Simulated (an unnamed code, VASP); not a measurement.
# GeSb2Te4: VASP beside the unnamed code

Wanted: the spread between two codes on one cell, functional and k mesh. The cell is taken from a series of runs on this material, whose earlier steps may have relaxed, scaled, displaced or heated it; both programs get it as it stands.

Method: plane waves, with VASP 6.6.1 beside it; HSE06, in the unnamed code.

### 1. The starting structure

Symmetry: Cm, No. 8, monoclinic system. The conventional cell has a = 7.464 Å, b = 4.266 Å, c = 14.118 Å, α = 90.00°, β = 100.15°, γ = 90.00°. Nearest to Ge lie 6 Te at 2.84 to 3.29 Å. Sb has 6 Te at 3.01 to 3.21 Å nearest. Sb has 6 Te at 3.02 to 3.17 Å nearest. Nearest to Te lie 3 Ge at 2.84 to 2.86 Å. Te has 3 Sb at 3.01 to 3.02 Å nearest. Te has 6 Sb at 3.16 to 3.21 Å nearest. Farther neighbours and most contacts between anions are not listed.

### 2. The unnamed code: single point, HSE06

The unnamed code runs on its PAW soft_1 files.

A single point takes one fixed geometry, so differences don't come from the geometry; what else differs is listed under the comparison.

File input.yaml:

```yaml
crystal:
  lattice:
    - [2.1331827799, 1.2440339921, 13.8970814052]
    - [-2.1331827799, 1.2440339921, 13.8970814052]
    - [0.0, -2.4880679842, 13.8970814052]
  atoms:
    - { symbol: Ge, position: [0.569567992, 0.569567992, 0.5730461762] }
    - { symbol: Sb, position: [0.4284717615, 0.4284717615, 0.4236775994] }
    - { symbol: Sb, position: [0.9968825326, 0.9968825326, 0.9982746647] }
    - { symbol: Te, position: [0.868669424, 0.868669424, 0.8734144101] }
    - { symbol: Te, position: [0.1368755112, 0.1368755112, 0.1299776921] }
    - { symbol: Te, position: [0.7118208189, 0.7118208189, 0.7102102666] }
    - { symbol: Te, position: [0.2877109598, 0.2877109598, 0.2913981909] }
kpoints:
  mp_grid: { grid: [4, 4, 4] }
  band_path:
    path:
      - [0.0, 0.0, 0.0]
      - [0.5, 0.5, 0.5]
      - [0.82799106, 0.17200894, 0.5]
      - [0.5, -0.17200894, 0.17200894]
      - [0.5, 0.0, 0.0]
      - [0.33600447, -0.33600447, 0.0]
      - [0.66399553, 0.0, 0.33600447]
      - [0.5, 0.0, 0.5]
      - [0.1, 0.0, 0.0]
      - [0.532799106, 0.467200894, 0.5]
      - [0.033600447, -0.033600447, 0.0]
    npoints: 1
hamiltonian:
  xc: hse06
  pseudopotentials: { kind: paw, paw: { folder: soft_1 } }
scf:
  occupations: { method: fixed }
  n_extra_bands: 6
output:
  eigenvalues: true
```

Launch:

```bash
> dft run input.yaml --threads 2 --pin off --max-ram 92160MiB --backend cuda --events-out ev --progress --plain --runs-dir out --devices 1 --max-vram 13GiB
```

Numbers of over 12 decimals in the logs are rounded to 6 here.

The log of the run:

```text
basis.fft_grid_basis auto: the FFT boxes are laid along the combinations [[1, -1, 0], [1, 0, -1], [1, 0, 0]] of the cell's own vectors, 4.266, 4.299 and 14.115 Å long. The dense box has 30×30×96 points. Along the cell's own vectors, as sized, it would have 96×96×96, 10.24 times as many. Of the 2 symmetry operations that the crystal satisfies within crystal.symmetry.tolerance (time reversal apart; of a slab, those tha [...]
scf.n_extra_bands = 6 over 54 filled bands (N_el = 108.0): the run solves 60 bands
GPUs: using 1 of 1 available (devices: 1).
Engine: dft, x86_64-unknown-linux-gnu
Pseudopotentials: kind: paw
Pseudopotential: Ge, paw, valence charge 14, recommended cutoff 420 eV (normal), soft_1/Ge.paw
Pseudopotential: Sb, paw, valence charge 15, recommended cutoff 420 eV (normal), soft_1/Sb.paw
Pseudopotential: Te, paw, valence charge 16, recommended cutoff 420 eV (normal), soft_1/Te.paw
Functional definition: HSE06
  parameter a = 0.25
  parameter omega = 0.11/bohr
  exchange = pbe_x - a*pbe_x_sr(omega) + a*exact_x_sr(omega)
  correlation = pbe_c
davidson cushion auto → on  (no smearing: the cushion is to keep the highest requested band from converging to the state above it; pin scf.eigensolver.cushion to override)
device memory: the entry about to start is reckoned to put 2.9 GiB on a device that reports 43.1 GiB free (of which the cap on the GPU budget leaves the run 13.0 GiB)
GPU FFT provider: cuFFT
GPU libraries: cuBLAS 13.8.2, cuFFT 12.4.0, cuSOLVER 12.3.4
Crystal: 7 atoms, lattice volume = 221.276 Å³
Basis set: ecut = 420 eV, 4313 PW (Γ), FFT grids on a1−a2, a1−a3, a1
Bands: 60, of which v1, the nominal top of the filled ones, is band 54 counted from 1 (53 counted from 0)
Symmetry: 2 space group operations
Space group: Cm (ITA 8), of the structure as read, at distance tolerance 6.0e-5 Å
k-points: 24 of 64 (time reversal used)
Non-local potential: Ge, projectors of the file, l = 0: 2, l = 1: 2, l = 2: 3, l = 3: 1
Non-local potential: Sb, projectors of the file, l = 0: 2, l = 1: 2, l = 2: 2, l = 3: 1
Non-local potential: Te, projectors of the file, l = 0: 2, l = 1: 2, l = 2: 2, l = 3: 1
PAW form: soft (Blöchl's): semilocal exchange-correlation on the pseudo side does not see the compensation charge
PAW frozen core: Ge, regenerated for the run's functional, and the local potential with it (the file was generated under x = pbe(κ = 0.804, μ = 0.219515), c = pbe(β = 0.066725))
PAW frozen core: Sb, regenerated for the run's functional, and the local potential with it (the file was generated under x = pbe(κ = 0.804, μ = 0.219515), c = pbe(β = 0.066725))
PAW frozen core: Te, regenerated for the run's functional, and the local potential with it (the file was generated under x = pbe(κ = 0.804, μ = 0.219515), c = pbe(β = 0.066725))
PAW one-centre angular grid: Ge, 590 points (default); XC on 64 Gauss nodes
PAW one-centre angular grid: Sb, 590 points (default); XC on 64 Gauss nodes
PAW one-centre angular grid: Te, 590 points (default); XC on 64 Gauss nodes
Initial density: superposition of atomic densities (chi_scale 0.1, normalization cell, long waves kept (reshape's long-wave potential 0.10 eV rms))
Initial wavefunctions: pseudopotential atomic-orbital guess
GPU buffer pool allocated for 86400 grid points (all kernels)
GPU transforms: local potential and band sums: pruned to the plane-wave sphere, on 30×30×96
Functional: x = pbe(κ = 0.804, μ = 0.219515), c = pbe(β = 0.066725), warm-up for x = pbe(κ = 0.804, μ = 0.219515) + 0.25 (exact − pbe) at short range (hse, ω = 0.207870 Å⁻¹), c = pbe(β = 0.066725); HSE06 as pw.x's `hse` composes it (authors' and Libxc's form: `xc: wpbeh`)
SCF iter   1: F=—  HF=-45185.103298 eV  |F-HF|=—  |Δ(HF+E_count)|=         —  Δρ=1.48e-2  dr2=1.88e0  ethr=1.00e-1  ⟨swp⟩=4.4  Hψ=3793  notcnv=0
preconditioner: auto → none  [insulator: Δε(μ)=0.391 eV  Ē_g=7.260 eV  n_scr=58 (ndim 8)  ℏωp=15.4 eV  f_vac=0.008]
SCF iter   2: F=—  HF=-45188.084718 eV  |F-HF|=—  |Δ(HF+E_count)|=    2.98e0  Δρ=2.99e-2  dr2=5.30e1  ethr=1.74e-3  ⟨swp⟩=6.5  Hψ=4285  notcnv=0  defer=8
SCF iter   3: F=—  HF=-45185.431957 eV  |F-HF|=—  |Δ(HF+E_count)|=    2.65e0  Δρ=1.04e-2  dr2=3.68e0  ethr=1.74e-3  ⟨swp⟩=4.3  Hψ=3715  notcnv=0
SCF iter   4: F=—  HF=-45185.185048 eV  |F-HF|=—  |Δ(HF+E_count)|=   2.47e-1  Δρ=5.90e-3  dr2=2.58e-1  ethr=1.74e-3  ⟨swp⟩=2.9  Hψ=3238  notcnv=0
iter 5 solved again at ethr=1.66e-5 eV; its pass at ethr=2.39e-4 eV (dr2=1.79e-2 eV) is discarded
[...]
SCF iter   8: F=—  HF=-45185.156853 eV  |F-HF|=—  |Δ(HF+E_count)|=   1.53e-3  Δρ=2.60e-4  dr2=3.87e-4  ethr=1.24e-6  ⟨swp⟩=4.0  Hψ=3530  notcnv=0
SCF iter   9: F=—  HF=-45185.156807 eV  |F-HF|=—  |Δ(HF+E_count)|=   4.57e-5  Δρ=1.30e-4  dr2=3.49e-5  ethr=3.58e-7  ⟨swp⟩=3.0  Hψ=3253  notcnv=0
SCF iter  10: F=—  HF=-45185.156818 eV  |F-HF|=—  |Δ(HF+E_count)|=   1.05e-5  Δρ=7.04e-5  dr2=5.79e-5  ethr=3.23e-8  ⟨swp⟩=4.0  Hψ=4339  notcnv=0
SCF iter  11: F=-45185.156806 eV  HF=-45185.156807 eV  |F-HF|=1.13e-6  |Δ(HF+E_count)|=   1.05e-5  Δρ=2.05e-5  dr2=1.49e-6  ethr=3.23e-8  ⟨swp⟩=4.0  Hψ=3538  notcnv=0
SCF 1 stopped early in 11 iterations: F = -45185.156806 eV  dr2 = 1.49e-6
  greatest PAW one-centre occupation: 0.998 electrons in one spin orbital (limit 2), on the Ge atom at site 0 (counted from 0), in its partial waves of l = 2
device memory: the entry about to start is reckoned to put 3.8 GiB (of the 3.9 GiB reckoned in all, the device holds 0.1 GiB already) on a device that reports 47.6 GiB free (of which the cap on the GPU budget leaves the run 12.9 GiB)
GPU FFT provider: cuFFT
GPU libraries: cuBLAS 13.8.2, cuFFT 12.4.0, cuSOLVER 12.3.4
Initial density: handed on by an earlier stage of this run
Initial wavefunctions: those handed on with the density
GPU buffer pool allocated for 86400 grid points (all kernels)
GPU transforms: local potential and band sums: pruned to the plane-wave sphere, on 30×30×96
Functional: x = pbe(κ = 0.804, μ = 0.219515) + 0.25 (exact − pbe) at short range (hse, ω = 0.207870 Å⁻¹), c = pbe(β = 0.066725); HSE06 as pw.x's `hse` composes it (authors' and Libxc's form: `xc: wpbeh`)
Exchange kernel: α = 0.2500, screened, ω = 0.2079 Å⁻¹, Wigner–Seitz truncation, v(0) = 1040.4929 eV·Å³, q-mesh 4×4×4, nearest image of the exchange supercell L = 17.07 Å, pair-density grid 25×25×96, without the augmentation charges, whose exchange is taken in its separable form by FFT convolution over the k-point mesh (the finest that the files' search goes to), smooth part of the exact exchange by density-matrix convolution in up to 10.33 GiB of GPU memory as planned if the GPU has room (build and FFT work areas not counted)
Frozen-core exchange: fock
SCF iter   1: F=—  HF=-45211.824720 eV  |F-HF|=—  |Δ(HF+E_count)|=         —  Δρ=4.54e-3  dr2=8.99e-2  ethr=1.38e-8  ⟨swp⟩=11.3  Hψ=9171  notcnv=0
preconditioner: auto → none  [insulator: Δε(μ)=0.433 eV  Ē_g=8.205 eV  n_scr=58 (ndim 8)  ℏωp=15.4 eV  f_vac=0.015]
[...]
SCF iter   5: F=—  HF=-45211.821910 eV  |F-HF|=—  |Δ(HF+E_count)|=   2.25e-2  Δρ=9.04e-4  dr2=1.98e-3  ethr=1.38e-8  ⟨swp⟩=7.0  Hψ=6958  notcnv=0
SCF iter   6: F=—  HF=-45211.821459 eV  |F-HF|=—  |Δ(HF+E_count)|=   4.52e-4  Δρ=2.65e-4  dr2=3.61e-4  ethr=1.38e-8  ⟨swp⟩=5.0  Hψ=5626  notcnv=0
SCF iter   7: F=—  HF=-45211.822177 eV  |F-HF|=—  |Δ(HF+E_count)|=   7.18e-4  Δρ=1.78e-4  dr2=1.81e-4  ethr=1.38e-8  ⟨swp⟩=5.0  Hψ=5376  notcnv=0
SCF iter   8: F=-45211.822145 eV  HF=-45211.822153 eV  |F-HF|=7.84e-6  |Δ(HF+E_count)|=   2.42e-5  Δρ=6.11e-5  dr2=1.99e-5  ethr=1.38e-8  ⟨swp⟩=4.0  Hψ=4195  notcnv=0
SCF 2 stopped early in 8 iterations: F = -45211.822145 eV  dr2 = 1.99e-5
hybrid outer 1: dexx = +2.611e-2 eV, tail = 1.92e-4 eV
GPU FFT provider: cuFFT
GPU libraries: cuBLAS 13.8.2, cuFFT 12.4.0, cuSOLVER 12.3.4
GPU buffer pool allocated for 86400 grid points (all kernels)
GPU transforms: local potential and band sums: pruned to the plane-wave sphere, on 30×30×96
Exchange kernel: α = 0.2500, screened, ω = 0.2079 Å⁻¹, Wigner–Seitz truncation, v(0) = 1040.4929 eV·Å³, q-mesh 4×4×4, nearest image of the exchange supercell L = 17.07 Å, pair-density grid 25×25×96, without the augmentation charges, whose exchange is taken in its separable form by FFT convolution over the k-point mesh (the finest that the files' search goes to), smooth part of the exact exchange by density-matrix convolution in up to 10.33 GiB of GPU memory as planned if the GPU has room (build and FFT work areas not counted)
Frozen-core exchange: fock
SCF iter   1: F=—  HF=-45211.821235 eV  |F-HF|=—  |Δ(HF+E_count)|=         —  Δρ=5.40e-5  dr2=2.12e-5  ethr=8.89e-7  ⟨swp⟩=3.1  Hψ=3282  notcnv=0
preconditioner: auto → none  [insulator: Δε(μ)=0.404 eV  Ē_g=8.197 eV  n_scr=58 (ndim 8)  ℏωp=15.4 eV  f_vac=0.015]
SCF iter   2: F=—  HF=-45211.821236 eV  |F-HF|=—  |Δ(HF+E_count)|=   1.68e-6  Δρ=2.82e-5  dr2=3.51e-6  ethr=1.53e-8  ⟨swp⟩=4.0  Hψ=4260  notcnv=0
SCF iter   3: F=—  HF=-45211.821239 eV  |F-HF|=—  |Δ(HF+E_count)|=   2.38e-6  Δρ=1.45e-5  dr2=1.54e-6  ethr=2.69e-9  ⟨swp⟩=4.5  Hψ=3873  notcnv=0
iter 4 solved again at ethr=1.07e-10 eV; its pass at ethr=1.23e-9 eV (dr2=1.15e-7 eV) is discarded
SCF iter   4: F=—  HF=-45211.821238 eV  |F-HF|=—  |Δ(HF+E_count)|=   1.45e-7  Δρ=5.83e-6  dr2=1.64e-7  ethr=1.07e-10  ⟨swp⟩=3.0  Hψ=6619  notcnv=0
SCF iter   5: F=-45211.821238 eV  HF=-45211.821238 eV  |F-HF|=5.50e-9  |Δ(HF+E_count)|=   7.16e-9  Δρ=1.93e-6  dr2=4.86e-8  ethr=1.07e-10  ⟨swp⟩=3.0  Hψ=3317  notcnv=0
SCF 3 converged in 5 iterations: F = -45211.821238 eV  dr2 = 4.86e-8
hybrid outer 2: dexx = +3.570e-6 eV, tail = 1.75e-7 eV, Δε = 2.90e-3 eV (about 1.35e-4 eV left of the loop's levels)
device memory: the entry about to start is reckoned to put 1.5 GiB on a device that reports 37.2 GiB free (of which the cap on the GPU budget leaves the run 13.0 GiB)
NSCF: frozen V_eff on 11 k-points
hybrid SCF converged: 2 outer / 13 inner (+11 warm-up), last move |dexx| = 3.57e-6 eV, tail = 1.75e-7 eV
Stability not checked: this state was not tested for a lower state beside it, because the functional holds exact exchange (a hybrid, or Hartree-Fock), whose exchange loop this test does not read (fock_operator; see scf.lower_state_search)
Free energy (F): -45211.821239 eV
Frozen-core exchange: fock
Harris-Foulkes:  -45211.821239 eV  (|F-HF|=5.50e-9)
Internal energy: -45211.821239 eV  (E = F + TS)
E sigma→0 (E₀):  -45211.821239 eV
Fermi energy:    8.931841 eV
--- Per-component energies (eV) ---
  E_band       = -1789.224206
  E_kinetic    = 1094.869073
  E_local      = -12071.671290  (includes V_loc(G=0)·N_el)
  E_nonlocal   = 1238.884124
  E_hartree    = 5700.091622
  E_xc         = -612.378554
  E_vxc        = -526.088519  (∫ρ·V_xc dr)
  E_exx        = -315.000206  (= α·E_x^exact, valence–valence)
  E_paw        = -29629.235158  (= ΣΔE_a)
  E_vpaw       = -2295.400327  (= ΣTr[D̂ρ^β])
  E_aug_tail   = 0.000654  (compensation charges beyond the density's cutoff)
  E_ewald      = -10616.343974
  E_core_change = -1.037528  (= ΣΔE_core)
  E_smearing   = -0.000000  (= −TS)
  E_closure    = 0.000000  (closes the sum)
  Σ components = -45211.821239   (vs F -45211.821239, Δ=0.00e0)
--- Band table (eV; the first three rows and the last of 24) ---
  k-point 0: bands = [... 50 lower, 7.2299, 7.2818, 7.9053, 8.7928, 9.4252, 9.5059, 9.5470, 10.3694, ... 2 higher]
  k-point 1: bands = [... 50 lower, 6.8761, 7.2827, 7.8574, 8.2308, 10.0402, 10.0435, 10.4664, 11.1502, ... 2 higher]
  k-point 2: bands = [... 50 lower, 6.7827, 6.9749, 7.3109, 7.6887, 9.7230, 10.0757, 10.2685, 11.1018, ... 2 higher]
  k-point 23: bands = [... 50 lower, 7.3367, 7.3945, 7.5713, 8.9318, 9.3358, 9.3935, 9.4271, 10.5587, ... 2 higher]
```

Elapsed: 2.2 min, on 1 × NVIDIA H100 80GB HBM3 (shared by up to 6 runs) with 2 threads of AMD EPYC 7R13 (Zen 3), shared host; peak memory 2.6 GiB.

The column dr2 measures how far the density is from self-consistency, as an energy; F and HF (Harris–Foulkes) agree once it is small.

[end of part 1 of 2]

[Lines on the potential files, build, host, timing and source positions are cut from VASP's logs without a mark.]

[Logs are printed without paths, hosts, clocks, repeated set-up lines and the standing remarks that a program may print on its own settings, such as how far it seeks lower states.]

[Hosts, paths, dates, database ids (printed as entryN), source tags and the programs' standing remarks are cut or masked in the printed files.]

[VASP runs that did not converge can be left out without a line of their own.]
